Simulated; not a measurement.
Crystal: Fe2O3.

```
Fe O
1.0
     4.36155   -2.51777    0.00000
     4.36155    2.51777    0.00000
    -2.90627    0.00000    4.58386
Fe O
4 6
Cartesian
  5.0886 -1.2589 0.3017
  2.1814 -1.2589 1.9903
  0.7283 1.2589 4.2822
  3.6354 1.2589 2.5936
  5.2378 0.4733 3.4471
  -0.8742 0.4733 3.4287
  0.5790 -0.4733 1.1368
  6.6910 -0.4733 1.1551
  2.1818 0.2971 3.4379
  3.6350 -0.2971 1.1460
```

- Program: an electronic-structure code
- Task: relaxation of cell and atoms
- Functional: PBEsol
- Potentials or basis: built-in PAW
- Cutoff: 420 eV (not typed: the program's choice for these potentials)
- k mesh: 7 × 7 × 6
- Occupations: fermi-dirac, width 0.05 eV
- Spin: collinear spin, ferromagnetic start
- Starting moments: [3.0, 3.0, 3.0, 3.0, 0.0, 0.0, 0.0, 0.0, 0.0, 0.0] μB

At the start: volume 10.07 Å³/atom.

Question: How do energy, volume and symmetry change on relaxing?

Answer: It ends after 11 steps and the volume is 8.40 Å³/atom (-16.5 %); space group C2/c (No. 15, to 0.05 Å); moment 4.00 μB per cell.

The path:
| step | energy change (eV) | largest force (eV/Å) | volume (Å³) |
| --- | --- | --- | --- |
| 1 | 0.0000 | 0.9549 | 100.67 |
| 2 | -0.5359 | 0.9274 | 97.22 |
| 3 | -1.7307 | 0.8466 | 86.29 |
| 4 | -1.9313 | 0.2848 | 85.21 |
| 5 | -1.9605 | 0.0558 | 83.63 |
| 6 | -1.9622 | 0.0417 | 84.26 |
| 7 | -1.9624 | 0.0371 | 84.25 |
| 8 | -1.9626 | 0.0069 | 84.24 |
| 9 | -1.9214 | 0.0064 | 84.24 |
| 10 | -1.9234 | 0.0029 | 84.02 |
| 11 | -1.9219 | 0.0029 | 84.02 |

Final structure:
```
Fe O
1.0
     4.08938   -2.33652   -0.01250
     4.08938    2.33652   -0.01250
    -2.73805    0.00000    4.40529
Fe O
4 6
Direct
  0.84383 0.34382 0.03599
  0.65618 0.15617 0.46401
  0.15617 0.65618 0.96401
  0.34382 0.84383 0.53599
  0.74890 0.93541 0.74638
  0.06459 0.25110 0.75362
  0.25110 0.06459 0.25362
  0.93541 0.74890 0.24638
  0.43474 0.56526 0.75000
  0.56526 0.43474 0.25000
```

Caveat: the volume moved by over 15 %; the plane-wave basis is chosen anew once the cell has moved, so the energies of steps on either side of that aren't comparable; the pressure holds a Pulay correction of +1.1 GPa for the finite cutoff; only a ferromagnetic start was run, and an antiferromagnetic order may lie lower in energy; the PAW data sets come from PBE, with cores solved anew for the run's functional, which leaves a small shift of forces and pressure.

Timing: the PBEsol cell relaxation behind this (10 atoms in its input) took 4.6 min of wall time on 4 threads of Arm Neoverse V2, with a peak memory of 1.1 GiB. Launch command: `dft run input.yaml --threads 4 --pin off --max-ram 11264MiB --backend cpu --events-out ev --progress --plain --runs-dir out`. The host was shared with other jobs. The program was a development build.
